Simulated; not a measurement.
Crystal: InRh.

```xyz
2
Lattice="3.1960 0.0000 0.0000 0.0000 3.1960 0.0000 0.0000 0.0000 3.1960" Properties=species:S:1:pos:R:3 pbc="T T T"
In    1.5980    1.5980    1.5980
Rh    0.0000    0.0000    0.0000
```

Base run:

```yaml
Program: an electronic-structure code
Functional: LDA
Potentials_or_basis: all-electron LAPW, scalar-relativistic
Cutoff: 263 eV (chosen from the basis error)
Basis_error_allowed: 0.001 eV/atom
k_mesh: 8 × 8 × 8
Occupations: fermi-dirac, width 0.05 eV
Spin: no spin polarisation
```

Its results: pressure -5.8 GPa.

Q: The run is repeated on the same cell with these changes: functional from LDA to PBE. What comes out?

A: Pressure 6.3 GPa.

PBE binds less tightly than LDA, so the same cell stands under more pressure.

Of two timed runs behind this (inputs of 2 atoms), the shorter needed 14 s of wall time and the longer 22 s, on one thread of Intel Xeon at 2.7 GHz. The hosts were shared with other jobs. The program was a development build.
